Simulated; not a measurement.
**Does relaxation matter for the field gradients of SnS with fluorine replacing S?**

Start: a supercell of SnS (space group Aem2) built from a computed structure from the Materials Project (it need not be an observed phase), with all atoms left at the host's positions; its layers are parted by 8 Å of empty space, so it stands for a thin sheet, not for a bulk crystal.

Space group Cm (No. 8); a = 17.6399, b = 17.3478, c = 11.0151 Å.

```csv
site,Wyckoff,site symmetry,x,y,z
Sn1,4b,1,0.2458,0.8333,0.8669
Sn2,4b,1,0.4124,0.6667,0.8669
Sn3,2a,m,0.5791,0.5000,0.8669
Sn4,2a,m,0.4124,0.0000,0.8669
Sn5,4b,1,0.5791,0.8333,0.8669
Sn8,2a,m,0.7458,0.0000,0.8669
Sn10,2a,m,0.2458,0.0000,0.1331
Sn11,4b,1,0.4124,0.8333,0.1331
Sn12,4b,1,0.5791,0.6667,0.1331
Sn14,2a,m,0.5791,0.0000,0.1331
Sn15,4b,1,0.7458,0.8333,0.1331
Sn18,2a,m,0.9124,0.0000,0.1331
F,2a,m,0.2622,0.0000,0.9023
S20,4b,1,0.4289,0.8333,0.9023
S21,4b,1,0.5956,0.6667,0.9023
S23,2a,m,0.5956,0.0000,0.9023
S24,4b,1,0.7622,0.8333,0.9023
S27,2a,m,0.9289,0.0000,0.9023
S28,4b,1,0.2622,0.8333,0.0977
S29,4b,1,0.4289,0.6667,0.0977
S30,2a,m,0.5956,0.5000,0.0977
S31,2a,m,0.4289,0.0000,0.0977
S32,4b,1,0.5956,0.8333,0.0977
S35,2a,m,0.7622,0.0000,0.0977
```

One atom of each set is listed; the run and its k-mesh use a cell of 36 atoms with edges of 11.02, 12.37, 12.37 Å.

Method: Kohn–Sham DFT, PBE, plane waves and PAW, scalar-relativistic, 420 eV cutoff, Γ-centred 2×2×2 k-points, Fermi–Dirac smearing 0.01 eV, cell charge +1.

The largest force at the start is 0.93 eV/Å. Relaxing the ions at fixed cell moves them by 0.551 Å at most (atom 19, F) and 0.138 Å rms.

```
site  moved (Å)                                     first shell before                                     first shell after  V_zz before (10²¹ V/m²)  η before
 Sn1      0.111                 4 S at 2.56–3.25 Å; also 1 F at 2.93 Å                4 S at 2.59–3.16 Å; also 1 F at 3.14 Å                    -20.9      0.88
 Sn2      0.096                                     5 S at 2.56–3.25 Å                                    5 S at 2.59–3.11 Å                   -18.41      0.37
 Sn4      0.184  3 S at 2.56–2.93 Å; also 1 F at 2.68 Å, 1 S at 3.25 Å                     1 F at 2.53 Å, 4 S at 2.56–3.06 Å                    -25.5      0.93
 Sn8      0.108                                     5 S at 2.56–3.25 Å                4 S at 2.56–3.00 Å; also 1 S at 3.37 Å                   -18.06      0.35
Sn10      0.103                      1 F at 2.56 Å, 4 S at 2.68–3.25 Å                     1 F at 2.16 Å, 4 S at 2.72–3.13 Å                    18.91      0.57
Sn14      0.046                                     5 S at 2.56–3.25 Å                                    5 S at 2.62–3.18 Å                   -17.97      0.12
Sn15      0.076                                     5 S at 2.56–3.25 Å                                    5 S at 2.63–3.17 Å                   -18.25      0.50
Sn18      0.140                                     5 S at 2.56–3.25 Å                                    5 S at 2.61–3.23 Å                   -18.02      0.27
   F      0.551                                    5 Sn at 2.56–3.25 Å  2 Sn at 2.16–2.53 Å, angle 118°; also 2 Sn at 3.14 Å                     2.45      0.37
 S23      0.192                                    5 Sn at 2.56–3.25 Å                                   5 Sn at 2.62–3.06 Å                     2.75      0.24
 S24      0.175                                    5 Sn at 2.56–3.25 Å                                   5 Sn at 2.63–3.20 Å                    -2.81      0.19
 S28      0.095                                    5 Sn at 2.56–3.25 Å                                   5 Sn at 2.59–3.16 Å                    -2.53      0.53
 S29      0.058                                    5 Sn at 2.56–3.25 Å                                   5 Sn at 2.59–3.17 Å                     2.44      0.90
 S30      0.045                                    5 Sn at 2.56–3.25 Å                                   5 Sn at 2.59–3.23 Å                     2.91      0.16
 S31      0.195                                    5 Sn at 2.56–3.25 Å                                   5 Sn at 2.56–3.13 Å                     3.45      0.06
 S32      0.055                                    5 Sn at 2.56–3.25 Å                                   5 Sn at 2.60–3.17 Å                     2.52      0.87
```

Problem. What are V_zz and η after the relaxation?

Solution. 

| site | V_zz after | η after | change of V_zz |
| --- | --- | --- | --- |
| Sn1 | -16.93 | 0.27 | +4.02 |
| Sn2 | -16.25 | 0.06 | +2.16 |
| Sn4 | -23.1 | 0.90 | +2.44 |
| Sn8 | -19.77 | 0.37 | -1.71 |
| Sn10 | -6.97 | 0.33 | – |
| Sn14 | -13.02 | 0.04 | +4.95 |
| Sn15 | -12.81 | 0.46 | +5.44 |
| Sn18 | -14.10 | 0.17 | +3.92 |
| F | 7.23 | 0.31 | +4.78 |
| S23 | 2.96 | 0.35 | +0.21 |
| S24 | -3.02 | 0.95 | -0.21 |
| S28 | -2.32 | 0.61 | +0.21 |
| S29 | -1.92 | 0.56 | – |
| S30 | 2.75 | 0.44 | -0.16 |
| S31 | 1.43 | 0.22 | -2.02 |
| S32 | -1.93 | 0.92 | – |

The largest change of V_zz along a kept axis is on Sn15, from -18.25 to -12.81. The whole tensor moves most on Sn10, by 17.67 along its most changed direction. In per cent, |V_zz| changes by -30 to +9 on Sn, +195 on F, -59 to +8 on S (all sites that start above 0.5, bar those whose gradient vanishes or changes sign or whose main axis turns by over 40°). Where |V_zz| stays above 0.1 and the axes keep their order, η moves most on Sn1, from 0.88 to 0.27. On Sn18, S30, S24, S28 V_xx and V_yy change places (or their axes turn by over 50°), so the two values of η hide a larger change. On Sn10, S32, S29, S20 (not all in the table) the largest principal value lies along another axis in the second run, so the two V_zz can't be compared directly. The table leaves out 8 of the 24 sites, with |V_zz| up to 18.25; their tensors move by 4.00 at most along any direction. The statements above cover all sites. The host's own positions weren't relaxed first, so part of the change far from the defect can be the host's relaxation.

The defect repeats with the cell of 36 atoms, so it feels its images: sites between two images don't show the values beside a lone defect, and zeros or small values of η there can come from the images' arrangement. S and Sn carry a gradient in the pure host already, so the values there aren't the defect's effect alone. A uniform background compensates the cell's charge. Without spin–orbit coupling (the program notes it for Sn) the gradients can shift by some per cent, and by up to a factor of two, as the program warns.
Before: The neighbours have not yet relaxed around the defect (largest force 0.93 eV/Å), so a real crystal will differ.
After: The relaxation keeps the site symmetry m of the start, so the impurity can move only within its mirror plane; a start off the site could end lower.

Of two timed runs behind this (inputs of 36 atoms), the shorter took 1.8 min of wall time and the longer 4.8 min, on 4 threads of Intel Xeon Platinum 8488C (Sapphire Rapids). Launch command: `dft run input.yaml --threads 4 --pin off --max-ram 8192MiB --backend cpu --events-out ev --progress --plain --runs-dir out`. The machines were shared with other jobs. The program was a development build.
